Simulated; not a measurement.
GaCl$_{3}$ single point

The input, for the program (plane waves, PAW):

```yaml
crystal:
  lattice:
    - [0.0, 6.819099, 0.0]
    - [5.942713, -3.40955, 0.0]
    - [-1.851283, 3.40955, -5.695922]
  atoms:
    - { symbol: Cl, position: [0.7369, 0.0, 0.0] }
    - { symbol: Cl, position: [0.2631, 0.0, 0.0] }
    - { symbol: Cl, position: [0.30765, 0.1744, 0.5591] }
    - { symbol: Cl, position: [0.69235, 0.8256, 0.4409] }
    - { symbol: Cl, position: [0.17873, 0.55276, 0.1953] }
    - { symbol: Cl, position: [0.82127, 0.44724, 0.8047] }
    - { symbol: Ga, position: [0.34131, 0.91264, 0.23002] }
    - { symbol: Ga, position: [0.65869, 0.08736, 0.76998] }
  symmetry: { tolerance: 0.0003 }
kpoints:
  mp_grid: { grid: [5, 5, 5], shift: [0, 0, 0] }
  band_path:
    path:
      - [0.0, 0.0, 0.0]
      - [0.74950791, -0.37475396, 0.37475396]
      - [0.25049209, -0.62524604, 0.62524604]
      - [0.0, -0.5, 0.5]
      - [0.0, 0.0, 0.0]
      - [0.0, -0.5, 0.0]
      - [0.49718479, -0.74859239, 0.24859239]
      - [0.50281521, -0.25140761, -0.24859239]
      - [0.0, 0.0, -0.5]
      - [0.0, 0.0, 0.0]
      - [0.5, -0.5, 0.0]
    npoints: 6
magnetization:
  spin_polarized: false
scf:
  occupations: { method: fermi_dirac }
  lower_state_search: "off"
  max_iter: 200
hamiltonian:
  pseudopotentials: { kind: paw }
  xc: pbe
basis:
  ecutwfc: 420
  fft_grid_basis: typed
output:
  forces: true
  stress: true
  eigenvalues: true
  bader: true
  populations: true
  elf: true
  write_potential: true
  volumetric_format: npy
  dos:
    e_range: [-12, 8]
    de: 0.05
    projected: { site_lists: { Cl: [Cl], Ga: [Ga] } }
checkpoint:
  read: saved_state
```

The run starts from an earlier solution of this cell. 

Excerpt of what it printed:

```
Pseudopotentials: kind: paw
Pseudopotential: Cl, paw, valence charge 7, recommended cutoff 420 eV (normal), Cl.paw
Pseudopotential: Ga, paw, valence charge 13, recommended cutoff 420 eV (normal), Ga.paw
Functional definition: PBE
  exchange = pbe_x(kappa = kappa, mu = beta*pi^2/3)
  correlation = pbe_c(beta = beta)
Crystal: 8 atoms, lattice volume = 230.821 Å³
Basis set: ecut = 420 eV, 4547 PW (Γ), exchange–correlation on 96×96×96 points (8 copies of the dense FFT grid, shifted against one another)
Bands: 42, of which v1, the nominal top of the filled ones, is band 34 counted from 1 (33 counted from 0)
Symmetry: 4 space group operations
Space group: C2/m (ITA 12), of the structure as read, at distance tolerance 1.8e-3 Å
k-points: 39 of 125
Initial density: read from a saved state, or passed on in memory by an earlier SCF of this step, an earlier step, the calling program or the single point that the run made first
Functional: x = pbe(κ = 0.804, μ = 0.2195), c = pbe(β = 0.0667)
SCF iter   1: F=—  Δρ=3.28e-4  dr2=4.32e-4
SCF iter   2: F=—  Δρ=1.58e-4  dr2=7.86e-5
SCF iter   3: F=—  Δρ=5.96e-5  dr2=1.26e-5
SCF iter   4: F=—  Δρ=2.97e-5  dr2=1.94e-6
SCF iter   5: F=—  Δρ=9.44e-6  dr2=1.69e-7
SCF iter   6: F=-14051.6835 eV  Δρ=1.55e-6  dr2=7.12e-9
Free energy (F): -14051.6835 eV
Harris-Foulkes:  -14051.6835 eV  (|F-HF|=1.49e-8)
Internal energy: -14051.6835 eV  (E = F + TS)
E sigma→0 (E₀):  -14051.6835 eV
Fermi energy:    2.6594 eV
--- Per-component energies (eV) ---
  E_band       = -472.0620
  E_kinetic    = 1197.1005
  E_local      = -7555.9988  (includes V_loc(G=0)·N_el)
  E_nonlocal   = 1029.7870
  E_hartree    = 3259.9296
  E_xc         = -777.4890
  E_vxc        = -843.7439  (∫ρ·V_xc dr)
  E_paw        = -7942.5734  (= ΣΔE_a)
  E_vpaw       = -819.0663  (= ΣTr[D̂ρ^β])
  E_aug_tail   = 0.0003  (compensation charges beyond the density's cutoff)
  E_ewald      = -3262.4397
  E_smearing   =  0.0000  (= −TS)
--- Forces (eV/Å), atoms counted from 1 ---
  atom   1  Cl     0.0000     0.5447     0.0000
  atom   2  Cl     0.0000    -0.5447     0.0000
  atom   3  Cl     0.3600     0.0000    -0.6342
  atom   4  Cl    -0.3600     0.0000     0.6342
  atom   5  Cl    -0.7154     0.0000     0.0483
  atom   6  Cl     0.7154     0.0000    -0.0483
  atom   7  Ga     0.0696     0.0000     0.1282
  atom   8  Ga    -0.0696     0.0000    -0.1282
--- Stress (GPa, compression-positive) ---
        4.0270       0.0000      -0.4534
        0.0000       2.4756       0.0000
       -0.4534       0.0000       3.5810
  P = ⅓ Tr σ = 3.3612 GPa (33.612 kbar)
--- Löwdin populations: 8 sites ---
  site symbol       q [e]
     0     Cl      7.0812
     1     Cl      7.0812
     2     Cl      7.1998
     3     Cl      7.1998
     4     Cl      7.1980
     5     Cl      7.1980
     6     Ga     12.3427
     7     Ga     12.3427
  spilling = 0.0052 (of n_electrons = 68.0000)
```

Total energies depend on the potentials used, so only differences within one code and one set of settings carry meaning.

Origin: a database entry at a rescaled volume.

Timing: the run behind this (8 atoms in its input) took 93 s on one thread (processor not recorded). The program was a development build.
